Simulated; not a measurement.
## Calculated with an electronic-structure code: MgV2O6, settings compared

Input:

```yaml
crystal:
  lattice:
    - [4.70317323, 1.775031, 0.0]
    - [4.70317323, -1.775031, 0.0]
    - [2.53066098, 0.0, -6.33673902]
  atoms:
    - { symbol: V, position: [0.80514, 0.80514, 0.6564] }
    - { symbol: V, position: [0.19486, 0.19486, 0.3436] }
    - { symbol: O, position: [0.9607, 0.9607, 0.7236] }
    - { symbol: O, position: [0.0393, 0.0393, 0.2764] }
    - { symbol: Mg, position: [0.0, 0.0, 0.0] }
    - { symbol: O, position: [0.693, 0.693, 0.4348] }
    - { symbol: O, position: [0.307, 0.307, 0.5652] }
    - { symbol: O, position: [0.6517, 0.6517, 0.8867] }
    - { symbol: O, position: [0.3483, 0.3483, 0.1133] }
  symmetry: { tolerance: 0.0003 }
kpoints:
  mp_grid: { grid: [6, 6, 3], shift: [0, 0, 0] }
magnetization:
  spin_polarized: false
scf:
  occupations: { method: fermi_dirac }
hamiltonian:
  pseudopotentials: { kind: paw }
  xc: r2scan
basis:
  ecutwfc: 500
output:
  forces: true
  stress: true
  eigenvalues: true
  write_density: true
  write_potential: true
  elf: true
  volumetric_format: npy
```

Run with:

```bash
dft run input.yaml --threads 1 --pin off --max-ram 2560MiB --backend cpu --events-out ev --progress --plain --runs-dir out
```

Origin of the cell: a database entry, scaled a little.

The smearing width isn't typed, so it takes its default of 0.1 eV.

Output of this run (shortened):

```
SCF iter   1: F=—  HF=-11180.238341 eV  Δρ=3.30e-2  dr2=1.47e0  dr2_τ=5.32e-1
SCF iter   2: F=—  HF=-11180.390568 eV  Δρ=3.76e-2  dr2=1.57e0  dr2_τ=1.49e-1  defer=14
SCF iter   3: F=—  HF=-11180.219634 eV  Δρ=4.94e-3  dr2=9.24e-3  dr2_τ=1.54e-3  defer=14
SCF iter   4: F=—  HF=-11180.222228 eV  Δρ=4.02e-3  dr2=1.82e-2  dr2_τ=1.23e-3  defer=14
SCF iter   5: F=—  HF=-11180.220651 eV  Δρ=9.98e-4  dr2=1.14e-3  dr2_τ=8.48e-5  defer=14
SCF iter   6: F=—  HF=-11180.220608 eV  Δρ=5.82e-4  dr2=4.40e-4  dr2_τ=1.80e-5  defer=14
SCF iter   7: F=—  HF=-11180.220571 eV  Δρ=2.56e-4  dr2=7.97e-5  dr2_τ=3.36e-6  defer=14
SCF iter   8: F=—  HF=-11180.220722 eV  Δρ=6.69e-5  dr2=5.76e-6  dr2_τ=4.67e-7  defer=14
SCF iter   9: F=—  HF=-11180.220722 eV  Δρ=2.81e-5  dr2=1.14e-6  dr2_τ=2.41e-8  defer=14
SCF iter  10: F=—  HF=-11180.220722 eV  Δρ=1.32e-5  dr2=2.25e-7  dr2_τ=5.94e-9  defer=14
SCF iter  11: F=-11180.220722 eV  HF=-11180.220722 eV  Δρ=2.15e-6  dr2=5.70e-9  dr2_τ=1.66e-10
SCF 1 converged in 11 iterations: F = -11180.220722 eV  dr2 = 5.70e-9
SCF converged after 11 iterations
Free energy (F): -11180.220722 eV
Harris-Foulkes:  -11180.220722 eV  (|F-HF|=4.06e-9)
Internal energy: -11180.220720 eV  (E = F + TS)
E sigma→0 (E₀):  -11180.220721 eV
Entropy (-TS):   -0.000002 eV (-0.000 meV/atom)
Fermi energy:    6.435990 eV
--- Per-component energies (eV) ---
  E_band       = -1060.772880
  E_kinetic    = 1796.879358
  E_local      = -6682.822525  (includes V_loc(G=0)·N_el)
  E_nonlocal   = 274.070182
  E_hartree    = 2591.146487
  E_xc         = -719.280758
  E_vxc        = -1041.672613  (∫ρ·V_xc dr)
  E_paw        = -3488.944854  (= ΣΔE_a)
  E_vpaw       = -658.933186  (= ΣTr[D̂ρ^β])
  E_aug_tail   = 0.006623  (compensation charges beyond the density's cutoff)
  E_vtau       = 69.408487  (kinetic-family band-sum trace: ∫τ·v_τ [+ j·A + Jᵃ·Aᵃ] dr)
  E_ewald      = -4950.525818
  E_core_change = -0.749415  (= ΣΔE_core)
  E_smearing   = -0.000002  (= −TS)
  Σ components = -11180.220722   (vs F -11180.220722, Δ=0.00e0)
--- Forces (eV/Å), atoms counted from 1 ---
  atom   1  V      0.265754    -0.000000    -0.722484
[… 3 lines left out …]
  atom   5  Mg    -0.000000     0.000000     0.000000
  atom   6  O      0.148267     0.000000     0.206484
  atom   7  O     -0.148267    -0.000000    -0.206484
  atom   8  O      0.401738     0.000000     0.910162
  atom   9  O     -0.401738    -0.000000    -0.910162
  max |Σ_I F_I| component: 1.11e-16 eV/Å
--- Stress (GPa, compression-positive) ---
       -9.931727       0.000000       0.286288
        0.000000     -10.450455      -0.000000
        0.286256      -0.000000      -8.369204
  P = ⅓ Tr σ = -9.5838 GPa (-95.838 kbar)
```

The same input was run again with these changes:

1. `hamiltonian.hubbard` default → { sites: [{ species: V, l: d, u_eff: 4.0 }], double_counting: fll }; `scf.occupations.method` fermi_dirac → cold; `scf.occupations.width` default → 0.005
2. `scf.occupations.method` fermi_dirac → gaussian; `scf.occupations.width` default → 0.1; `scf.n_extra_bands` default → 8; `scf.eigensolver.kind` default → davidson
3. `scf.initial_density.chi_scale` default → 0.3; `scf.occupations.method` fermi_dirac → tetrahedron_uncorrected
4. `total_charge` default → 0.5; `scf.max_iter` default → 75

```
 run        end  SCF iterations  P (GPa)  max force component (eV/Å)  moment (μB)  ΔE(σ→0) (meV/atom)
base  converged              11    -9.58                       0.975            –                   0
   1  converged              13    -8.65                       0.833            –                   –
   2  converged              10    -9.58                       0.975            –                0.00
   3  converged              13    -9.58                       0.975            –                0.00
   4  converged               9        –                       1.034            –                   –
```

Energies are compared only where functional, datasets, charge and starting cell are the same.

Not properties of the system: run 4 (a charge that the system can't hold).

Run 4: charged cell with a uniform background, whose pressure depends on convention; no spin polarisation, so a magnetic state may lie lower; the k mesh is coarse if the cell is a metal.

The base run took 25 s on 1 thread of Intel(R) Xeon(R) Platinum 8259CL CPU @ 2.50GHz (Skylake/Cascade Lake), with other jobs on the host, peak memory 1.1 GiB, from the program's own first density.
